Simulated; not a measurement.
**In2Au: settings compared**

The command:

```bash
dft run input.yaml --threads 1 --pin off --max-ram 2560MiB --backend cpu --events-out ev --progress --plain --runs-dir out
```

input.yaml:

```yaml
crystal:
  lattice:
    - [0.0, 3.271501, 3.271501]
    - [3.271501, 0.0, 3.271501]
    - [3.271501, 3.271501, 0.0]
  atoms:
    - { symbol: Au, position: [0.0, 0.0, 0.0] }
    - { symbol: In, position: [0.25, 0.25, 0.25] }
    - { symbol: In, position: [0.75, 0.75, 0.75] }
  symmetry: { tolerance: 0.0003 }
kpoints:
  mp_grid: { grid: [5, 5, 5], shift: [0, 0, 0] }
magnetization:
  spin_polarized: false
scf:
  occupations: { method: cold, width: 0.0379 }
hamiltonian:
  pseudopotentials: { kind: paw }
  xc: r2scan
basis:
  ecutwfc: 500
output:
  forces: true
  stress: true
  eigenvalues: true
relax:
  max_steps: 40
  cell: {}
```

Origin of the cell: a database entry, scaled a little.

Output of this run (shortened):

```
Pseudopotentials: kind: paw
Pseudopotential: Au, paw, valence charge 19, recommended cutoff 500 eV (meta_gga), Au.paw
Pseudopotential: In, paw, valence charge 13, recommended cutoff 500 eV (meta_gga), In.paw
Functional definition: r2SCAN
  exchange = r2scan_x(k0 = k0, k1 = k1, a1 = a1)
  correlation = r2scan_c
Crystal: 3 atoms, lattice volume = 70.028 Å³
Basis set: ecut = 500 eV, 1807 PW (Γ), exchange–correlation on 144×144×144 points (64 copies of the dense FFT grid, shifted against one another)
Bands: 27, of which v1, the nominal top of the filled ones, is band 23 counted from 1 (22 counted from 0)
Symmetry: 48 space group operations
Space group: Fm-3m (ITA 225), of the structure as read, at distance tolerance 1.2e-3 Å
[… 7 lines left out …]
Initial density: superposition of atomic densities (neutral atoms: chi_scale 0, normalization atom), corrected by the library's trained network
Functional: x = r2scan, c = r2scan; τ floored in thin density (d = 2e-4 eV/Å³)
SCF iter   1: F=—  HF=-24388.057119 eV  Δρ=9.26e-3  dr2=5.37e-2  dr2_τ=1.95e-2
SCF iter   2: F=—  HF=-24388.071847 eV  S|Δr|=    0.00e0  Δρ=6.81e-3  dr2=2.73e-2  dr2_τ=3.13e-3  defer=9
SCF iter   3: F=—  HF=-24388.063727 eV  S|Δr|=    0.00e0  Δρ=1.74e-3  dr2=3.62e-3  dr2_τ=5.03e-5  defer=9
SCF iter   4: F=—  HF=-24388.063845 eV  S|Δr|=    0.00e0  Δρ=9.02e-4  dr2=9.79e-4  dr2_τ=1.19e-5  defer=9
SCF iter   5: F=—  HF=-24388.064061 eV  S|Δr|=    0.00e0  Δρ=5.13e-4  dr2=1.26e-4  dr2_τ=1.99e-5  defer=9
SCF iter   6: F=—  HF=-24388.064101 eV  S|Δr|=    0.00e0  Δρ=1.26e-4  dr2=1.47e-5  dr2_τ=7.21e-7  defer=9
SCF iter   7: F=—  HF=-24388.064101 eV  S|Δr|=    0.00e0  Δρ=3.70e-5  dr2=5.62e-7  dr2_τ=2.12e-8  defer=9
SCF iter   8: F=-24388.064104 eV  HF=-24388.064104 eV  S|Δr|=    0.00e0  Δρ=7.56e-6  dr2=2.56e-8  dr2_τ=3.33e-9
relax step   1: F+E_penalty+E_count = -24388.064104 eV  Δ(F+E_penalty+E_count) = +0.000e0 eV  max|allowed force component| = 1.480e-16 eV/Å  Δτ_max = 0.0000 Å  P = +0.338 GPa  Ω = 70.028 Å³ […]
relax step   2: F+E_penalty+E_count = -24388.064030 eV  Δ(F+E_penalty+E_count) = +7.387e-5 eV  max|allowed force component| = 6.168e-17 eV/Å  Δτ_max = 0.0000 Å  P = -0.263 GPa  Ω = 70.606 Å³ […]
relax step   3: F+E_penalty+E_count = -24388.064335 eV  Δ(F+E_penalty+E_count) = -3.050e-4 eV  max|allowed force component| = 9.869e-17 eV/Å  Δτ_max = 0.0000 Å  P = -0.037 GPa  Ω = 70.352 Å³ […]
relax step   4: F+E_penalty+E_count = -24388.064400 eV  Δ(F+E_penalty+E_count) = -6.487e-5 eV  max|allowed force component| = 6.785e-17 eV/Å  Δτ_max = 0.0000 Å  P = -0.035 GPa  Ω = 70.352 Å³  stress off target by 3.55e-2 GPa […]
SCF 4 converged in 8 iterations: F = -24388.064400 eV  dr2 = 3.85e-13
basis re-selected at this cell: Δ(F+E_penalty+E_count) = -6.487e-5 eV, ΔP = +0.001 GPa vs the last step (what re-selecting the basis moved, of the pressure what is left beyond the Pulay corre […]
SCF converged after 8 iterations
Stability not checked: this state was not tested for a lower state beside it, because cold or Methfessel-Paxton smearing, or corrected tetrahedra, fill the levels in a way that the test cannot read (fill_not_monotonic; […]
Free energy (F): -24388.064400 eV
Harris-Foulkes:  -24388.064400 eV  (|F-HF|=1.82e-11)
Internal energy: -24388.063894 eV  (E = F + TS)
E sigma→0 (E₀):  -24388.064231 eV
Entropy (-TS):   -0.000505 eV (-0.168 meV/atom)
Fermi energy:    12.503268 eV
--- Per-component energies (eV) ---
  E_band       = -400.569781
  E_kinetic    = 1090.071672
  E_local      = -4730.296158  (includes V_loc(G=0)·N_el)
  E_nonlocal   = 807.537691
  E_hartree    = 1958.236560
  E_xc         = -620.932312
  E_vxc        = -522.587974  (∫ρ·V_xc dr)
  E_paw        = -18098.126702  (= ΣΔE_a)
  E_vpaw       = -998.240727  (= ΣTr[D̂ρ^β])
  E_aug_tail   = 0.000748  (compensation charges beyond the density's cutoff)
  E_vtau       = 36.471859  (kinetic-family band-sum trace: ∫τ·v_τ [+ j·A + Jᵃ·Aᵃ] dr)
  E_ewald      = -4796.310161
  E_core_change = 1.754768  (= ΣΔE_core)
  E_smearing   = -0.000505  (= −TS)
  Σ components = -24388.064400   (vs F -24388.064400, Δ=0.00e0)
--- Forces (eV/Å), atoms counted from 1 ---
  atom   1  Au    -0.000000     0.000000     0.000000
  atom   2  In    -0.000000    -0.000000     0.000000
  atom   3  In    -0.000000     0.000000    -0.000000
  max |Σ_I F_I| component: 5.55e-17 eV/Å
--- Stress (GPa, compression-positive) ---
       -0.035490       0.000000       0.000000
        0.000000      -0.035490      -0.000000
        0.000000       0.000000      -0.035490
  P = ⅓ Tr σ = -0.0355 GPa (-0.355 kbar)
--- Relaxed structure (3 steps of the walk, 3 accepted, 1 SCFs on fresh bases) ---
  F+E_penalty+E_count = -24388.064400 eV   max|allowed force component| = 6.785e-17 eV/Å   (the final SCF, on the basis selected at the relaxed cell)
  cell:  # Å, volume = 70.3516 Å³
    - [0.0, 3.276534, 3.276534]
    - [3.276534, 0.0, 3.276534]
    - [3.276534, 3.276534, 0.0]
  atoms:
    - { symbol: Au, position: [0.0, 0.0, 0.0] }
    - { symbol: In, position: [0.250000, 0.250000, 0.250000] }
    - { symbol: In, position: [0.750000, 0.750000, 0.750000] }
```

The same input was run again with these changes:

1. `scf.occupations.width` 0.0379 → default; `scf.occupations.method` cold → tetrahedron
2. `scf.n_extra_bands` default → 32
3. `basis.ecutrho_ratio` default → 12
4. `magnetization` { spin_polarized: false } → { spin_polarized: true, initial_magnetization: 7 }; `scf.max_iter` default → 75; typed moments: none

| run | end | SCF iterations | volume (Å³/atom) | max force component (eV/Å) | gap on mesh (eV) | moment (μB) | ΔE(σ→0) (meV/atom) |
| --- | --- | --- | --- | --- | --- | --- | --- |
| base | converged | 29 | 23.45 | 0.000 | none | – | 0 |
| 1 | converged | 34 | 23.66 | 0.000 | none | – | 1.42 |
| 2 | converged | 29 | 23.45 | 0.000 | none | – | 0.00 |
| 3 | converged | 27 | 23.45 | 0.000 | none | – | -0.07 |
| 4 | converged | 69 | 23.45 | 0.000 | none | 0.09 | -0.19 |

Energies are compared only where functional, datasets, charge and starting cell are the same.

Caveats of the base run: no moments, though an odd count or open d shells may carry them; no spin-orbit coupling, though heavy elements are present; the k mesh is coarse if the cell is a metal; the relaxation held the start's symmetry, so the end may be a saddle point.

Run 1: forces and stress under tetrahedra may miss the slope of the energy.
Run 4: a starting moment was lost.

The base run ran for 14 s on 1 thread of Arm Neoverse V2, on a shared host, peak memory 0.54 GiB, from the program's own first density.
